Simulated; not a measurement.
**YHg: pressure against volume**

YHg, Pm-3m, a = 3.705 Å. The structure is a COD entry; whether it is the stable form wasn't checked. The program: r2SCAN, PAW, 500 eV, Γ-centred 12×12×12 mesh on 2 atoms, Gaussian smearing 0.10 eV; no spin polarisation. Symmetry fixes shape and atoms, so the cell is only scaled; pressure is positive in compression.

```tsv
V (Å³/atom)	P (GPa)
22.370	?
23.133	8.55
23.896	5.21
24.658	2.37
25.421	-0.03
26.184	-2.05
26.946	-3.76
27.963	-5.62
```

Take V0 = 25.421 Å³/atom, count pressures from its P0 = -0.03 GPa, fit the third-order Birch–Murnaghan form to the other rows, and predict the missing pressure.

With the Eulerian strain f = ½[(V0/V)^(2/3) − 1] and y = (P − P0)/[3f(1 + 2f)^(5/2)], the form is the line y = B0 + 1.5 B0 (B0′ − 4) f. Rows (f, y): 0.03245, 75.3; 0.02105, 74.8; 0.01026, 74.1; -0.00976, 72.5; -0.01905, 71.9; -0.03078, 71.0. Means f = 0.0006950, y = 73.267; Σ(Δf)² = 0.003004, ΣΔfΔy = 0.2101; the slope is their ratio. y = 73.22 + 69.94 f GPa, so B0 = 73.2 GPa and B0′ = 4 + 2 × (69.94)/(3 × 73.22) = 4.64. At V = 22.370, f = 0.04449, y = 76.33 and P = 12.58 GPa. The run gave 12.48 GPa, so the fit is 0.10 GPa too high, a small miss on the scale of the series.

Spin–orbit coupling is left out, which can shift energies with elements as heavy as these.

Wall-clock times with 2 atoms in the input, where recorded: r2SCAN single point (7 runs), 10 to 16 s each; r2SCAN cell relaxation, 46 s. They ran on one thread of Arm Neoverse V1. The times give a sense of scale, and aren't a controlled comparison. The hosts were shared with other jobs. The program was a development build.
